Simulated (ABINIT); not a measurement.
Crystal: MnSe.

```
Se Mn
1.0
     0.00000    2.73429    2.73429
     2.73429    0.00000    2.73429
     2.73429    2.73429    0.00000
Se Mn
1 1
Direct
  0.50000 0.50000 0.50000
  0.00000 0.00000 0.00000
```

The cell is a database's computed one.

* Program: ABINIT 10.8.3 (patched build)
* Task: relaxation of cell and atoms
* Functional: PBEsol
* Potentials or basis: PseudoDojo NC SR PBEsol v0.4.1 standard
* Cutoff: 1306 eV
* k mesh: 6 × 6 × 6
* Occupations: fermi-dirac, width 0.05 eV
* Spin: collinear spin, ferromagnetic start
* Starting moments: [0.0, 4.0] μB

At the start: pressure -6.2 GPa; volume 20.44 Å³/atom.

Where does the relaxation end?

Over 6 steps the energy falls by 52.1 meV/atom and the volume is 18.17 Å³/atom (-11.1 %); space group Fm-3m (No. 225, to 0.05 Å); moment 4.45 μB per cell.

Step by step:
| step | energy change (eV) | largest force (eV/Å) | pressure (GPa) | volume (Å³) |
| --- | --- | --- | --- | --- |
| 1 | 0.0000 | 0.0000 | -6.24 | 40.89 |
| 2 | -0.0285 | 0.0000 | -5.51 | 40.11 |
| 3 | -0.0964 | 0.0000 | 2.61 | 35.35 |
| 4 | -0.1032 | 0.0000 | -0.89 | 36.71 |
| 5 | -0.1043 | 0.0000 | -0.05 | 36.36 |
| 6 | -0.1043 | 0.0000 | 0.00 | 36.34 |

Final structure:
```cif
data_structure
_symmetry_space_group_name_H-M 'P 1'
_symmetry_Int_Tables_number 1
_cell_length_a 3.7178
_cell_length_b 3.7178
_cell_length_c 3.7178
_cell_angle_alpha 60.000
_cell_angle_beta 60.000
_cell_angle_gamma 60.000
_cell_volume 36.34
loop_
_atom_site_label
_atom_site_type_symbol
_atom_site_fract_x
_atom_site_fract_y
_atom_site_fract_z
_atom_site_occupancy
Se1 Se 0.50000 0.50000 0.50000 1
Mn1 Mn 0.00000 0.00000 0.00000 1
```

Caveat: a cell with one magnetic atom can't hold antiferromagnetic order, which such compounds often take.

Run time: a run of the PBEsol cell relaxation behind this (2 atoms in its input) took 3.3 min (wall time) on 4 MPI ranks of Intel Xeon 6975P-C (Granite Rapids). The command was `mpirun --bind-to none -np 4 abinit run.abi > log 2>&1`. The host was shared, so the time is rough.
